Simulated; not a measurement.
I need a convergence test of the k-point mesh of TiGa, space group P4/mmm. Use the Python package of the program (0.2.0). Level of theory (first run): PBEsol, PAW, cutoff 558 eV, 3×3×2 k-points, Gaussian smearing of 0.05 eV. The script varies mesh: (3, 3, 2), (4, 4, 3), (5, 5, 4), (6, 6, 5), (8, 8, 6), (10, 10, 7).

```yaml
crystal:
  lattice:
    - [2.79596, 0.00000, 0.00000]
    - [0.00000, 2.79596, 0.00000]
    - [0.00000, 0.00000, 3.95289]
  atoms:
    - { symbol: Ti, position: [0.50000, 0.50000, 0.50000] }
    - { symbol: Ga, position: [0.00000, 0.00000, 0.00000] }
```

`run_kconv.py`:
```python
import warnings

import dft
import pandas as pd
from pymatgen.core import Lattice, Structure
from pymatgen.io.ase import AseAtomsAdaptor


def main() -> None:
    warnings.simplefilter("ignore", dft.DeckWarning)

    pmg_structure = Structure(
        Lattice([(2.795961, 0.0, 0.0), (0.0, 2.795961, 0.0), (0.0, 0.0, 3.952888)]),
        ["Ti", "Ga"],
        [
            (0.5, 0.5, 0.5),
            (0.0, 0.0, 0.0),
        ],
    )
    tiga = dft.Crystal.from_ase(AseAtomsAdaptor.get_atoms(pmg_structure))

    setup = (
        tiga.calculation()
        .functional("PBEsol")
        .basis(41 * dft.Ry)
        .occupations("gaussian", width=0.05)
    )

    rows = []
    for value in [(3, 3, 2), (4, 4, 3), (5, 5, 4), (6, 6, 5), (8, 8, 6), (10, 10, 7)]:
        report = setup.kpoints(*value).run(threads=1).report
        rows.append((value, report["free_energy_ev"] / len(report["lattice"]["sites"]), report["n_iterations"], report["n_kpoints"]))

    table = pd.DataFrame(rows, columns=["mesh", "F/atom (eV)", "iterations", "k-points"])
    print(table.round(5).to_string(index=False))

    for row in rows[:-1]:
        shift = 1000 * (row[1] - rows[-1][1])
        print(f"{row[0]}: {shift:+.2f} meV/atom" + ("  (within 2 meV)" if abs(shift) < 2 else ""))


if __name__ == "__main__":
    main()
```

```console
$ python run_kconv.py
       mesh  F/atom (eV)  iterations  k-points
  (3, 3, 2)  -3109.02727           9         6
  (4, 4, 3)  -3109.03530           6        12
  (5, 5, 4)  -3109.04567           6        18
  (6, 6, 5)  -3109.07529           7        30
  (8, 8, 6)  -3109.07119           6        60
(10, 10, 7)  -3109.07872           6        84
(3, 3, 2): +51.46 meV/atom
(4, 4, 3): +43.42 meV/atom
(5, 5, 4): +33.05 meV/atom
(6, 6, 5): +3.43 meV/atom
(8, 8, 6): +7.54 meV/atom
```

Notes:
- The run is spin-unpolarised.
- This cell is a computed structure, which may not be the phase found in nature.
- Shifts are counted from the finest mesh, which is itself no proven limit.

(Lines on the test bed's own set-up are left out of the output.)

Run times: 7 timed runs behind this (inputs of 2 atoms) took 0.4 to 7.6 s of wall time each (median 0.79 s), on one thread (processor not recorded). The program was a development build.
